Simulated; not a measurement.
A plane-wave DFT run (scalar-relativistic PAW potentials unless the input names others): input and command.

```yaml
crystal:
  lattice:
    - [3.6058628313, 0.0, -5.7703876582]
    - [3.6058628313, 0.0, 5.7703876582]
    - [-3.6058628313, -6.245537629, 0.0]
  atoms:
    - { symbol: Hf, position: [0.4828345439, 0.5124483525, -0.0043919055] }
    - { symbol: Hf, position: [1.018489375, -0.0130517232, 0.0057563176] }
    - { symbol: Hf, position: [0.4989775787, 0.4981175553, 0.5006798731] }
    - { symbol: Hf, position: [1.0022321802, 0.0013924897, 0.5006805782] }
    - { symbol: S, position: [0.7877406552, 0.5469798468, 0.3350317084] }
    - { symbol: S, position: [0.3013317159, 0.0383816752, 0.3400403264] }
    - { symbol: S, position: [0.7880242211, 0.538937997, 0.8295565438] }
    - { symbol: S, position: [0.2902929015, 0.0412094035, 0.8295498029] }
    - { symbol: S, position: [0.7132224983, 0.9604426612, 0.1717176847] }
    - { symbol: S, position: [0.2109580569, 0.4581756033, 0.1717235121] }
    - { symbol: S, position: [0.7135291496, 0.9525103528, 0.6663644506] }
    - { symbol: S, position: [0.1999433433, 0.4611114678, 0.6613699209] }
    - { symbol: Na, position: [0.7506535943, 0.2497461753, 0.0007330159] }
total_charge: 1
basis:
  ecutwfc: 420
  xc_grid: 2
  ecutrho_ratio: 2
kpoints:
  mp_grid: { grid: [3, 3, 3], shift: [0.0, 0.0, 0.0] }
hamiltonian:
  xc: pbe
  dispersion: d3bj
scf:
  occupations: { method: gaussian, width: 0.02 }
  max_iter: 50
output:
  forces: true
  eigenvalues: true
```

```bash
dft run input.yaml --threads 4 --pin off --max-ram 10240MiB --backend cpu --events-out ev --progress --plain --runs-dir out
```

Abridged log:
```
Warning: the atoms were moved onto the symmetric positions of the space group found under crystal.symmetry.tolerance 1.0e-5 (fractional; ...
Warning: basis.ecutrho_ratio = 2 (ecutrho = 840 eV) is below the records' recommended 1680 eV
Basis set: ecut = 420 eV, 5055 PW (Γ), exchange–correlation on 80×80×96 points (8 copies of the dense FFT grid, shifted against one another)
Bands: 96, of which v1, the nominal top of the filled ones, is band 80 counted from 1 (79 counted from 0)
Symmetry: 2 space group operations
k-points: 10 of 27 (time reversal used)
SCF iter   1: F=—  HF=-71624.656863 eV  |F-HF|=—  |Δ(HF+E_count)|=         —  Δρ=3.04e-2  dr2=5.29e0  ethr=1.77e-3  ⟨swp⟩=6.0  Hψ=3342  notcnv=0  defer=9
SCF iter   2: F=—  HF=-71623.410403 eV  |F-HF|=—  |Δ(HF+E_count)|=    1.25e0  Δρ=7.88e-3  dr2=2.02e-1  ethr=1.77e-3  ⟨swp⟩=3.0  Hψ=1865  notcnv=0  defer=106
SCF iter   3: F=—  HF=-71623.281086 eV  |F-HF|=—  |Δ(HF+E_count)|=   1.29e-1  Δρ=4.33e-3  dr2=6.30e-2  ethr=1.26e-4  ⟨swp⟩=2.0  Hψ=1708  notcnv=0  defer=76
automatic band count: iteration 3 solves 93 bands in place of 96: the levels show a gap, and the empty bands left out lie too high to hold charge; the band table lists the bands solved (type scf.n_extra_bands for more)
SCF iter   4: F=—  HF=-71623.266591 eV  |F-HF|=—  |Δ(HF+E_count)|=   1.45e-2  Δρ=1.62e-3  dr2=1.01e-2  ethr=3.94e-5  ⟨swp⟩=2.8  Hψ=1740  notcnv=0  defer=76
SCF iter   5: F=—  HF=-71623.272790 eV  |F-HF|=—  |Δ(HF+E_count)|=   6.20e-3  Δρ=5.70e-4  dr2=1.11e-3  ethr=6.29e-6  ⟨swp⟩=2.0  Hψ=1668  notcnv=0  defer=76
SCF iter   6: F=—  HF=-71623.272533 eV  |F-HF|=—  |Δ(HF+E_count)|=   2.57e-4  Δρ=1.28e-4  dr2=8.86e-5  ethr=6.92e-7  ⟨swp⟩=2.0  Hψ=1654  notcnv=0  defer=76
SCF iter   7: F=—  HF=-71623.272632 eV  |F-HF|=—  |Δ(HF+E_count)|=   9.90e-5  Δρ=6.97e-5  dr2=2.60e-5  ethr=5.54e-8  ⟨swp⟩=2.0  Hψ=1730  notcnv=0  defer=76
SCF iter   8: F=—  HF=-71623.272634 eV  |F-HF|=—  |Δ(HF+E_count)|=   1.69e-6  Δρ=3.42e-5  dr2=3.84e-6  ethr=1.63e-8  ⟨swp⟩=2.0  Hψ=1654  notcnv=0  defer=76
SCF iter   9: F=—  HF=-71623.272633 eV  |F-HF|=—  |Δ(HF+E_count)|=   1.11e-6  Δρ=1.14e-5  dr2=4.13e-7  ethr=2.40e-9  ⟨swp⟩=2.0  Hψ=1654  notcnv=0  defer=76
SCF iter  10: F=-71623.272634 eV  HF=-71623.272634 eV  |F-HF|=1.48e-7  |Δ(HF+E_count)|=   8.45e-7  Δρ=4.43e-6  dr2=6.58e-8  ethr=6.25e-11  ⟨swp⟩=10.8  Hψ=4064  notcnv=0
SCF 1 converged in 10 iterations: F = -71623.272634 eV  dr2 = 6.58e-8
SCF converged after 10 iterations
Free energy (F): -71623.272634 eV
Harris-Foulkes:  -71623.272634 eV  (|F-HF|=1.48e-7)
Internal energy: -71623.272634 eV  (E = F + TS)
E sigma→0 (E₀):  -71623.272634 eV
Fermi energy:    10.622127 eV
  E_disp       = -4.682157  (pairwise vdW)
--- Forces (eV/Å), atoms counted from 1 ---
  atom   1  Hf     0.00000000     0.00085522    -0.00381400
  atom   2  Hf     0.00000000     0.00002314     0.00431218
  atom   3  Hf     0.00530871     0.00007876    -0.00082228
  atom   4  Hf    -0.00530871     0.00007876    -0.00082228
  atom   5  S      0.00000000    -0.00115833     0.00264755
  atom   6  S      0.00000000     0.00268839    -0.00185832
  atom   7  S     -0.00885275    -0.00146769    -0.00103789
  atom   8  S      0.00885275    -0.00146769    -0.00103789
  atom   9  S      0.00869788     0.00032877     0.00158082
  atom  10  S     -0.00869788     0.00032877     0.00158082
  atom  11  S      0.00000000     0.00098860    -0.00232531
  atom  12  S      0.00000000    -0.00197010     0.00176557
  atom  13  Na     0.00000000     0.00069499    -0.00016795
settings of this run that can trade accuracy for cost: basis.ecutrho_ratio < 4. Do not mix this run's numbers with those of runs without the same settings; the input reference describes each key
```

One setting here is unusual or wrong in general: a density cutoff too low for products of the waves, which reach up to 4 times the waves' cutoff (basis.ecutrho_ratio: not typed → 2). For this cell it did little harm to the result: the run converged in 10 SCF iterations with an energy at zero smearing 0.13 meV/atom below the reference's, largest force 0.009 eV/Å, gap on the mesh 0.99 eV. A reference run on usual settings, whose relaxation ended at this geometry, converged, and the end of its own relaxation has largest force 0.009 eV/Å, gap on the mesh 0.99 eV.

The run took 4.5 s on 4 threads of Intel(R) Xeon(R) 6975P-C (Granite Rapids), on a shared host, peak memory 0.85 GiB.